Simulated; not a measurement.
An input (plane waves, PAW) for FeGe that has something wrong with it:

```yaml
crystal:
  lattice:
    - [4.993579349296, 2.886756211298e-11, 0.0]
    - [-2.496789674673, 4.324566572289, 0.0]
    - [0.0, 0.0, 4.1152529043]
  atoms:
    - { symbol: Fe, position: [0.5, 0.0, 0.0], spin: 2.5 }
    - { symbol: Fe, position: [0.5, 0.5, 0.0], spin: 2.5 }
    - { symbol: Fe, position: [0.0, 0.5, 0.0], spin: 2.5 }
    - { symbol: Ge, position: [0.0, 0.0, 0.0] }
    - { symbol: Ge, position: [0.3333333333333, 0.6666666666667, 0.5] }
    - { symbol: Ge, position: [0.6666666666667, 0.3333333333333, 0.5] }
basis:
  ecutwfc: 500
  ecutrho_ratio: 4
kpoints:
  mp_grid: { grid: [8, 8, 8] }
hamiltonian:
  xc: r2scan
scf:
  occupations: { method: gaussian, width: 0.05 }
  max_iter: 100
output:
  forces: true
  stress: true
magnetization:
  spin_polarized: true
total_charge: -4
```

Launched as:
```sh
dft run input.yaml --threads 4 --pin off --max-ram 7168MiB --backend cpu --events-out ev --progress --plain --runs-dir out
```

What is wrong with it?

A charge that the system can't hold. Against the sound input: total_charge: -4 (the cap on iterations is only a precaution).

What the program printed:

SCF trace (energy estimate counted from the last row):
| iteration | ΔE (eV) | density residual (eV) | M (μB) |
| --- | --- | --- | --- |
| 1 | -32.026 | 1.42e2 | 6.131 |
| 2 | 5.532 | 1.82e1 | 6.932 |
| 3 | 6.446 | 3.23e0 | 6.896 |
| 4 | 3.943 | 2.06e0 | 6.737 |
| 5 | -0.167 | 1.03e0 | 6.209 |
| 6 | 0.144 | 2.87e-1 | 5.996 |
| 7 | 0.069 | 1.90e-1 | 5.775 |
| 8 | 0.025 | 1.83e-1 | 5.787 |
| 9 | 9.7e-04 | 1.16e-1 | 5.805 |
| 10 | 0.023 | 5.32e-3 | 5.809 |
| 11 | 0.008 | 1.20e-3 | 5.722 |
| … | … | … | … |
| 19 | 1.0e-06 | 6.61e-7 | 5.626 |
| 20 | 0.000 | 3.99e-7 | 5.626 |
| 21 | 0.000 | 3.70e-8 | 5.626 |
| 22 | 0.000 | 1.95e-8 | 5.626 |

```
SCF 1 converged in 22 iterations: F = -26306.048993 eV  dr2 = 1.95e-8
SCF converged after 22 iterations
Magnetization: 5.6264 μB (49.8132 up, 44.1868 down)
Absolute magnetization: 6.3088 μB (∫|ρ↑−ρ↓|, with the PAW one-centre terms)
Per-site moments (μB) at R_I (Å): [(1.90479, 1.02993), (1.90479, 1.02993), (1.90479, 1.02993), (0.04575, 1.02993), (-0.01783, 1.03634), (-0.01783, 1.03634)]
Free energy (F): -26306.048993 eV
E sigma→0 (E₀):  -26306.046683 eV
Entropy (-TS):   -0.004621 eV (-0.770 meV/atom)
Fermi energy:    15.695917 eV
--- Forces (eV/Å), atoms counted from 1 ---
  atom   1  Fe     0.00000000     0.00000000     0.00000000
  atom   2  Fe     0.00000000     0.00000000     0.00000000
  atom   3  Fe     0.00000000     0.00000000     0.00000000
  atom   4  Ge     0.00000000     0.00000000     0.00000000
  atom   5  Ge     0.00000000     0.00000000     0.00000000
  atom   6  Ge     0.00000000     0.00000000     0.00000000
--- Stress (GPa, compression-positive) ---
      -21.396604       0.000000       0.000000
        0.000000     -21.396604       0.000000
        0.000000       0.000000     -32.076012
  P = ⅓ Tr σ = -24.9564 GPa (-249.564 kbar)
```

The run converged all the same; its pressure of -25 GPa shows the fault against the sound run's. The net charge is balanced by a uniform background. It ran for 80 s on 4 threads of Arm Neoverse N1, with other jobs on the host, peak memory 1 GiB. The run before the change (r²SCAN, 500 eV, 8×8×8 mesh) gave:

```tsv
run	P (GPa)	gap on the mesh (eV)	cell moment (μB)	largest force component (eV/Å)
sound	0.0	metal	6.87	0.000
spoiled	-25.0	metal	5.63	0.000
```

The two runs also differ in their start: the sound one had the moments 2.67, 2.67, 2.67, 0.00, 0.00, 0.00 μB typed, and went on from the state of an earlier run.

The chain of runs began from a structure of the Materials Project database, expanded in volume; all values here are this work's own. Such entries can be computed or ordered models and not known phases.

Of that run: The run wasn't fully tested for a lower electronic state.
